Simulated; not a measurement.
# AuSb$_{2}$: strain energy, fitted

AuSb$_{2}$, Fm-3m, a = 6.775 Å. The structure is a COD entry; whether it is the stable form wasn't checked. The program: PBEsol, PAW, 420 eV, Γ-centred 8×8×6 mesh on 6 atoms, Gaussian smearing 0.10 eV; no spin polarisation. Series: uniaxial strain along c, with a, b and atoms relaxed; x is the strain in per cent. The axes a, b, c are those of the computed cell (4.791, 4.791, 6.775 Å), along [1 1 0], [-1 1 0], [0 0 1] of the cell named above. y is the free energy over the unstrained cell, V0 = 25.918 Å³/atom.

```
x (%) y (meV/atom)
 -6.0             ?
 -4.0          5.51
 -2.0          0.80
  0.0          0.00
  2.0          1.35
  4.0          4.92
  6.0          9.93
```

Problem. Fit y = c2 x² + c3 x³ to the other rows, turn c2 into a modulus, and predict the missing energy.

Solution. Least squares on the rows shown. y = 0.3166 x² − 0.006368 x³. In eV per unit strain² c2 is 3.166; this is Young's modulus along the axis (E = ½ Y V0 ε²): 2 × 3.166 × 160.2 / (25.918) = 39 GPa. The unstrained cell keeps some stress along the strain, worth a slope of 0.20 meV/atom per %, which the form leaves out. With a term in x⁴ added, the coefficient of x² becomes 0.3313, 5 % more, which shows how far this figure hangs on the form. At x = -6.0 the fit asked for gives 12.77 meV/atom. The run gave 13.91 meV/atom, so the fit is 1.14 meV/atom too low, 8.2 % of the span of the series, against an rms of 0.27 meV/atom on the fitted rows. The row lies outside the fitted range. With a term in x⁴ added, a fit to the same known rows predicts 12.05 meV/atom, further off still.

Spin–orbit coupling is left out, which can shift energies with elements as heavy as these.

Wall time of the runs with 6 atoms in the input, where recorded: PBEsol single point, 32 s on one thread of Arm Neoverse V1; PBEsol cell relaxation (6 runs), 1.8 to 2.5 min each on one thread of Arm Neoverse V2. Launch command: `dft run input.yaml --threads 1 --pin off --max-ram 2560MiB --backend cpu --events-out ev --progress --plain --runs-dir out`. This isn't a like-for-like benchmark. The hosts were shared with other jobs. The program was a development build.
